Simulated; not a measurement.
**CsI: the effect of screening**

CsI:

```
Cs I
1.0
     0.00000    3.90508    3.90508
     3.90508    0.00000    3.90508
     3.90508    3.90508    0.00000
Cs I
1 1
Direct
  0.00000 0.00000 0.00000
  0.50000 0.50000 0.50000
```

The cell comes from a database or a generator and needn't be the stable form of this composition.

Alike in all runs:

```yaml
Program: an electronic-structure code
Task: single point
Functional: HSE(alpha, omega)
Potentials_or_basis: all-electron PAW datasets made for the crystal
Cutoff: 340 eV
Density_cutoff: 1360 eV
k_mesh: 3 × 3 × 3
Occupations: fermi-dirac, width 0.05 eV
Spin: no spin polarisation
Share_of_exact_exchange: 0.25
Screening_of_exact_exchange: 0.6 1/A
```

Problem. One run gave: gap on the mesh 4.88 eV. Which screening did it use?
A. 0.4
B. 0.2
C. 0.3
D. 0.15
E. 0.6

Solution. B.

| screening | gap on the mesh (eV) |
| --- | --- |
| 0.1 | 5.20 |
| 0.15 | 5.03 |
| 0.2 | 4.88 |
| 0.3 | 4.65 |
| 0.4 | 4.48 |
| 0.6 | 4.26 |

Caveats: all runs use coarse meshes; spin-orbit coupling is left out, which moves the levels of the heavy elements; an odd mesh through Γ misses points on the zone boundary, where band edges often lie.

Not every run made on this cell is shown here.

Time and hardware: 6 timed runs behind this (HSE(alpha single point; inputs of 2 atoms) took 49 to 54 s of wall time each (median 50 s), on one thread of Arm Neoverse V2. Launch command: `dft run input.yaml --threads 1 --pin off --max-ram 3072MiB --backend cpu --events-out ev --progress --plain --runs-dir out`. The hosts were shared, so the times are rough. The program was a development build.
